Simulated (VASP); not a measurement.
# NbRh3 (Pm-3m) in VASP: electric field gradients with PBE

Aim: the electric field gradients of NbRh3 with PBE.

Program: VASP 6.6.1. These are calculated values, not measurements. Logs are shortened: lines on timing, memory, paths and dates and some standing lists are left out, and cuts for length are marked.

## Step 1: Starting point

Symmetry: Pm-3m, No. 221, cubic system. The conventional cell has a = 3.857 Å, b = 3.857 Å, c = 3.857 Å, α = 90.00°, β = 90.00°, γ = 90.00°. Around Nb (site symmetry m-3m) lie 12 Rh at 2.73 Å. Rh (site symmetry 4/mmm) has 4 Nb at 2.73 Å and 8 Rh at 2.73 Å as nearest neighbours.

## Step 2: Electric field gradients, PBE

Input file INCAR:

```
  PREC = Accurate
  ENCUT = 520
  EDIFF = 1E-8
  ISMEAR = -1
  SIGMA = 0.05
  LREAL = False
  LASPH = True
  NELM = 100
  ALGO = Normal
  ISIF = 2
  LWAVE = False
  LCHARG = False
  GGA = PE
  LEFG = True
  NBANDS = 37
```

Input file KPOINTS:

```
regular mesh
0
Gamma
  9 9 9
```

Input file POSCAR:

```
NbRh3
1.0
    3.8570000000      0.0000000000      0.0000000000
    0.0000000000      3.8570000000      0.0000000000
    0.0000000000      0.0000000000      3.8570000000
Nb Rh
1 3
Direct
    0.0000000000      0.0000000000      0.0000000000
    0.0000000000      0.5000000000      0.5000000000
    0.5000000000      0.0000000000      0.5000000000
    0.5000000000      0.5000000000      0.0000000000
```

Potentials or basis: VASP PAW PBE potentials, release 64 (Nb_sv, Rh_pv).

Started as:

```console
$ cat potpaw_PBE.64/Nb_sv/POTCAR potpaw_PBE.64/Rh_pv/POTCAR > POTCAR
$ mpirun -np 1 vasp_std > vasp.out
```

OUTCAR:

```text
PREC = Accurate
   ENCUT = 520
   EDIFF = 1E-8
   ISMEAR = -1
   LREAL = False
   LASPH = True
   NELM = 100
   ISIF = 2
   GGA = PE

 ion  position               nearest neighbor table
   1  0.000  0.000  0.000-   2 2.73   3 2.73   4 2.73   2 2.73   3 2.73   2 2.73   4 2.73   2 2.73
                             3 2.73   4 2.73   3 2.73   4 2.73
   2  0.000  0.500  0.500-   1 2.73   3 2.73   4 2.73   1 2.73   4 2.73   1 2.73   3 2.73   1 2.73
                             3 2.73   4 2.73   4 2.73   3 2.73
   3  0.500  0.000  0.500-   1 2.73   2 2.73   4 2.73   1 2.73   4 2.73   2 2.73   4 2.73   4 2.73
                             1 2.73   2 2.73   1 2.73   2 2.73
   4  0.500  0.500  0.000-   1 2.73   2 2.73   3 2.73   2 2.73   3 2.73   1 2.73   3 2.73   3 2.73
                             1 2.73   2 2.73   2 2.73   1 2.73

  LATTYP: Found a simple cubic cell.
 ALAT       =     3.8570000000

  Lattice vectors:

 A1 = (   3.8570000000,   0.0000000000,   0.0000000000)
 A2 = (   0.0000000000,   3.8570000000,   0.0000000000)
 A3 = (   0.0000000000,   0.0000000000,   3.8570000000)

Analysis of symmetry for initial positions (statically):
=====================================================================
 Subroutine PRICEL returns:
 Original cell was already a primitive cell.

 Routine SETGRP: Setting up the symmetry group for a
 simple cubic supercell.

 Subroutine GETGRP returns: Found 48 space group operations
 (whereof 48 operations were pure point group operations)
 out of a pool of 48 trial point group operations.

The static configuration has the point symmetry O_h .

Analysis of symmetry for dynamics (positions and initial velocities):
=====================================================================
 Subroutine PRICEL returns:
 Original cell was already a primitive cell.

 Routine SETGRP: Setting up the symmetry group for a
 simple cubic supercell.

 Subroutine GETGRP returns: Found 48 space group operations
 (whereof 48 operations were pure point group operations)
 out of a pool of 48 trial point group operations.

The dynamic configuration has the point symmetry O_h .

 Subroutine INISYM returns: Found 48 space group operations
 (whereof 48 operations are pure point group operations),
 and found     1 'primitive' translations

----------------------------------------------------------------------------------------

                                     Primitive cell

  volume of cell :      57.3785

  direct lattice vectors                    reciprocal lattice vectors
     3.857000000  0.000000000  0.000000000     0.259268862  0.000000000  0.000000000
     0.000000000  3.857000000  0.000000000     0.000000000  0.259268862  0.000000000
     0.000000000  0.000000000  3.857000000     0.000000000  0.000000000  0.259268862

  length of vectors
     3.857000000  3.857000000  3.857000000     0.259268862  0.259268862  0.259268862

  position of ions in fractional coordinates (direct lattice)
     0.000000000  0.000000000  0.000000000
     0.000000000  0.500000000  0.500000000
     0.500000000  0.000000000  0.500000000
     0.500000000  0.500000000  0.000000000

  ion indices of the primitive-cell ions
   primitive index   ion index
                 1           1
                 2           2
                 3           3
                 4           4

----------------------------------------------------------------------------------------

 KPOINTS: regular mesh

Automatic generation of k-mesh.
 Grid dimensions read from file:
 generate k-points for:    9    9    9

 Generating k-lattice:

  Cartesian coordinates                     Fractional coordinates (reciprocal lattice)
[... 44 lines left out ...]
   total plane-waves  NPLWV =  27000
   dimension x,y,z NGX =    30 NGY =   30 NGZ =   30
   dimension x,y,z NGXF=    60 NGYF=   60 NGZF=   60
   ions per type =               1   3
   NGX,Y,Z   is equivalent  to a cutoff of  12.93, 12.93, 12.93 a.u.
   NGXF,Y,Z  is equivalent  to a cutoff of  25.86, 25.86, 25.86 a.u.
 SYSTEM =  unknown system
   PREC   = accura    normal or accurate (medium, high low for compatibility)
   ISTART =      0    job   : 0-new  1-cont  2-samecut
   ICHARG =      2    charge: 1-file 2-atom 10-const
   ISPIN  =      1    spin polarized calculation?
   LNONCOLLINEAR =      F non collinear calculations
   LSORBIT =      F    spin-orbit coupling
   LASPH  =      T    aspherical Exc in radial PAW
   ENCUT  =  520.0 eV  38.22 Ry    6.18 a.u.   7.17  7.17  7.17*2*pi/ulx,y,z
   NELM   =    100;   NELMIN=  2; NELMDL= -5     # of ELM steps
   EDIFF  = 0.1E-07   stopping-criterion for ELM
   LREAL  =      F    real-space projection
   EDIFFG = 0.1E-06   stopping-criterion for IOM
   NSW    =      0    number of steps for IOM
   IBRION =     -1    ionic relax: 0-MD 1-quasi-New 2-CG
   NFREE  =      0    steps in history (QN), initial steepest desc. (CG)
   ISIF   =      2    stress and relaxation
   ISYM   =      2    0-nonsym 1-usesym 2-fastsym
   POTIM  = 0.5000    time-step for ionic-motion
   TEBEG  =    0.0;   TEEND  =   0.0 temperature during run
   PSTRESS=    0.0 pullay stress
   NELECT =      58.0000    total number of electrons
   NUPDOWN=      -1.0000    fix difference up-down
   EMIN   =  10.00;   EMAX   =-10.00  energy-range for DOS
   EFERMI =   0.00;   METHOD = LEGACY
   ISMEAR =    -1;   SIGMA  =   0.05  broadening in eV -4-tet -1-fermi 0-gaus
   EFERMI_NEDOS =   21; number of points for ismear=-14 and -15
   IALGO  =     38    algorithm
   IMIX   =      4    mixing-type and parameters
     AMIX     =   0.40;   BMIX     =  1.00
     AMIX_MAG =   1.60;   BMIX_MAG =  1.00
  volume/ion in A,a.u.               =      14.34        96.80
  Fermi-wavevector in a.u.,A,eV,Ry     =   1.642988  3.104798 36.727719  2.699411
  Thomas-Fermi vector in A             =   2.733198
   LORBIT       =      0    0 simple, 1 ext, 2 COOP (PROOUT), +10 PAW based schemes
   GGA     = PE    functional components
   LHFCALC =     F    Hartree Fock is set to
   AEXX    =    0.0000 exact exchange contribution
   IVDW    =     0    specifies the selected vdW correction
   LEPSILON=     F    determine dielectric tensor
   LRPA    =     F    only Hartree local field effects (RPA)
 non-spin polarized calculation
  energy-cutoff  :      520.00
  volume of cell :       57.38
 maximum number of plane-waves:      1562
 NGX is ok and might be reduce to    30
   NGX = 15   NGY = 15   NGZ = 15

 number of electron      58.0000038 magnetization

 Free energy of the ion-electron system (eV)
  ---------------------------------------------------
  ext. energy  EPLUGINS =         0.00000000
  ---------------------------------------------------
  free energy    TOTEN  =       -34.10734448 eV

  energy without entropy =      -34.08966404  energy(sigma->0) =      -34.09850426

 E-fermi :  12.2806     XC(G=0): -13.7708

 val. band max:       12.2770385065   @ k =   0.1111   0.1111   0.1111
 cond. band min:      12.2817930253   @ k =   0.3333   0.3333   0.1111
 fundamental gap:      0.0047545188
 Fermi energy:        12.2805829763

 k-point     1 :       0.0000    0.0000    0.0000
  band No.  band energies     occupation
      1     -43.1243      2.00000
      2     -34.4305      2.00000
      3     -34.4305      2.00000
      4     -34.4305      2.00000
      5     -34.1949      2.00000
      6     -34.1949      2.00000
[... 949 lines left out ...]
     36      18.0537      0.00000
     37      18.7811      0.00000

 [... further k-points ...]

------------------------ aborting loop because EDIFF is reached ----------------------------------------

  FORCE on cell =-STRESS in cart. coord.  units (eV):
  Direction    XX          YY          ZZ          XY          YZ          ZX
  --------------------------------------------------------------------------------------
  -------------------------------------------------------------------------------------
  Total        2.5696040      2.5696040      2.5696040      0.0000000     -0.0000000      0.0000000
  in kB       71.7509855     71.7509855     71.7509855      0.0000000     -0.0000000      0.0000000
  external PRESSURE =      71.7509855 kB  Pullay stress =       0.0000000 kB

 VOLUME and BASIS-vectors are now :
 -----------------------------------------------------------------------------
  energy-cutoff  :      520.00
  volume of cell :       57.38
      direct lattice vectors                 reciprocal lattice vectors
     3.857000000  0.000000000  0.000000000     0.259268862  0.000000000  0.000000000
     0.000000000  3.857000000  0.000000000     0.000000000  0.259268862  0.000000000
     0.000000000  0.000000000  3.857000000     0.000000000  0.000000000  0.259268862

 POSITION                                       TOTAL-FORCE (eV/Angst)
 -----------------------------------------------------------------------------------
      0.00000      0.00000      0.00000         0.000000      0.000000      0.000000
      0.00000      1.92850      1.92850         0.000000      0.000000      0.000000
      1.92850      0.00000      1.92850         0.000000      0.000000      0.000000
      1.92850      1.92850      0.00000         0.000000      0.000000      0.000000
 -----------------------------------------------------------------------------------
    total drift:                                0.000000      0.000000     -0.000000

  FREE ENERGIE OF THE ION-ELECTRON SYSTEM (eV)
  ---------------------------------------------------
  free  energy   TOTEN  =       -34.1073444817 eV

  energy  without entropy=      -34.0896640427  energy(sigma->0) =      -34.09850426

 Electric field gradients (V/A^2)
---------------------------------------------------------------------
 ion       V_xx      V_yy      V_zz      V_xy      V_xz      V_yz
---------------------------------------------------------------------
   1      -0.000    -0.000     0.000     0.000    -0.000     0.000
   2     -24.014    12.007    12.007    -0.000    -0.000    -0.000
   3      12.007   -24.014    12.007    -0.000    -0.000    -0.000
   4      12.007    12.007   -24.014     0.000    -0.000     0.000
---------------------------------------------------------------------

 Electric field gradients after diagonalization (V/A^2)
 (convention: |V_zz| > |V_xx| > |V_yy|)
----------------------------------------------------------------------
 ion       V_xx      V_yy      V_zz     asymmetry (V_yy - V_xx)/ V_zz
----------------------------------------------------------------------
   1       0.000    -0.000    -0.000       1.221
   2      12.007    12.007   -24.014       0.000
   3      12.007    12.007   -24.014       0.000
   4      12.007    12.007   -24.014       0.000
----------------------------------------------------------------------

           NMR quadrupolar parameters

 Cq : quadrupolar parameter    Cq=e*Q*V_zz/h
 eta: asymmetry parameters     (V_yy - V_xx)/ V_zz
 Q  : nuclear electric quadrupole moment in mb (millibarn)
----------------------------------------------------------------------
 ion       Cq(MHz)       eta       Q (mb)
----------------------------------------------------------------------
   1      -0.000       1.221       1.000
   2      -0.058       0.000       1.000
   3      -0.058       0.000       1.000
   4      -0.058       0.000       1.000
----------------------------------------------------------------------
```

It took 1.8 min on 1 thread of Intel Xeon Platinum 8375C at 2.90GHz (Ice Lake), shared host; peak memory 0.2 GiB.

What came out:

```
Free energy            : -34.1073 eV
Pressure               : 7.2 GPa
Band gap on the k mesh : none (metal or under the smearing width)
```

Levels at points of the mesh, in eV from the Fermi level:
```csv
k point,band 27,band 28,band 29,band 30,band 31,band 32
"(0.00, 0.00, 0.00)",0.98,0.98,0.98,2.72,2.72,3.55
```

Electric field gradients, principal values (V/Å²):
| atom | Vxx | Vyy | Vzz |
| --- | --- | --- | --- |
| 1 Nb | 0.000 | 0.000 | 0.000 |
| 2 Rh | 12.007 | 12.007 | -24.014 |
| 3 Rh | 12.007 | 12.007 | -24.014 |
| 4 Rh | 12.007 | 12.007 | -24.014 |
